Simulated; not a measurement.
**Structures of In3As: which is lowest?**

Plane-wave DFT with scalar-relativistic PAW potentials, cutoff 420 eV, Γ-centred meshes chosen by cell and gap, Gaussian smearing with energies taken to zero width. Every cell was relaxed (cell and atoms) in a run of its own, within the symmetry of its start. Functional: PBE.

Relaxed structures (starts from databases or built by putting these elements on another compound's sites):
A. Pm-3n, 8 atoms in the computed cell, a = 5.951 Å; sites (symmetry × multiplicity) In -4m.2 × 6, As m-3. × 2; start: built
B. P6_3/mmc, 8 atoms in the computed cell, a = 5.182 Å, c = 9.453 Å; sites (symmetry × multiplicity) In -6m2 × 2 + 3m. × 4, As -6m2 × 2; start: built
C. Pm-3m, 4 atoms in the computed cell, a = 4.684 Å; sites (symmetry × multiplicity) In 4/mm.m × 3, As m-3m × 1; start: database
D. P6_3/mmc, 8 atoms in the computed cell, a = 6.812 Å, c = 5.157 Å; sites (symmetry × multiplicity) In mm2 × 6, As -6m2 × 2; start: built
E. P4/mmm, 4 atoms in the computed cell, a = 4.840 Å, c = 4.371 Å; sites (symmetry × multiplicity) In 4/mmm × 1 + mmm. × 2, As 4/mmm × 1; start: built
F. Fm-3m, 4 atoms in the computed cell, a = 7.455 Å; sites (symmetry × multiplicity) In -43m × 8 + m-3m × 4, As m-3m × 4; start: built

**Question.** Rank them by energy. Could pressure change the order?

**Answer.**
```csv
structure,group,E − E(lowest) (meV/atom),V (Å³/atom),gap on mesh (eV)
D,P6_3/mmc,0.0,25.90,0.00
E,P4/mmm,18.5,25.60,0.00
C,Pm-3m,22.6,25.70,0.00
F,Fm-3m,45,25.90,0.00
B,P6_3/mmc,57,27.48,0.00
A,Pm-3n,68,26.35,0.00
```

D is lowest, 18 meV/atom under E. The two lowest differ in volume by under 3 %, too little for a first-order estimate of what pressure does to that pair (other pairs aren't weighed here); with rigid cells even 3 % in favour of the higher one would need about 4 GPa. Other structures may lie lower than all of these, and vibrations aren't counted.

Time and hardware: 6 timed runs behind this (PBE cell relaxation; inputs of 4 to 8 atoms) took 16 s to 2.9 min of wall time each (median 74 s), on 1 to 2 threads of Arm Neoverse V2 or Intel Xeon 6975P-C (Granite Rapids). Launch command of the longest: `dft run input.yaml --threads 1 --pin off --max-ram 2560MiB --backend cpu --events-out ev --progress --plain --runs-dir out`. The hosts were shared, so the times are rough. The program was a development build.
